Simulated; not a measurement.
**LaP squeezed and stretched**

A database entry relaxed whole under r2SCAN (Fm-3m):

```
La P
1.0
     0.00000    3.03533    3.03533
     3.03533    0.00000    3.03533
     3.03533    3.03533    0.00000
La P
1 1
Direct
  0.00000 0.00000 0.00000
  0.50000 0.50000 0.50000
```

The cell was scaled uniformly, its shape held, and the atoms relaxed at each volume with plane-wave PAW DFT (r2SCAN, 500 eV, 10×10×10 Γ-centred mesh, fermi-dirac occupations of width 0.100 eV; no spin, no spin-orbit coupling). One row is withheld.

```
volume (Å³/atom)  energy over the lowest (meV/atom)  pressure (GPa)
          26.287                               26.7            5.28
          26.847                                  ?               ?
          27.406                                2.8            1.59
          27.965                                0.0           -0.01
          28.524                                2.5           -1.45
          29.084                                9.8           -2.76
          29.643                               21.4           -3.94
```

Fit the pressures of the other rows to the third-order Birch-Murnaghan form.

With f = [(V₀/V)^(2/3) − 1]/2 and P = 3B₀f(1 + 2f)^(5/2)[1 + 3(B₀′ − 4)f/2], least squares gives V₀ = 27.96 Å³ an atom, B₀ = 75.8 GPa and B₀′ = 3.9; the rows miss the fit by less than 0.01 GPa. The slope of the energies differs from these pressures by less than 0.05 GPa.

What does the withheld row hold?

The fit gives 3.34 GPa at 26.847 Å³; the run gave 3.35 GPa and 11.5 meV an atom.

Caveats: the shape of the cell was held; 0 K, fixed nuclei; the symmetry was kept, and this need not be the phase that is stable at 0 K; one mesh for all volumes; pressure is positive in compression.

Run times: 8 timed runs behind this (inputs of 2 atoms) needed 2.9 to 5.4 s of wall time each (median 3.2 s), on 2 threads of AMD EPYC 9R45 (Zen 5). Launch command: `dft run input.yaml --threads 2 --pin off --max-ram 5632MiB --backend cpu --events-out ev --progress --plain --runs-dir out`. The hosts were shared with other jobs. The program was a development build.
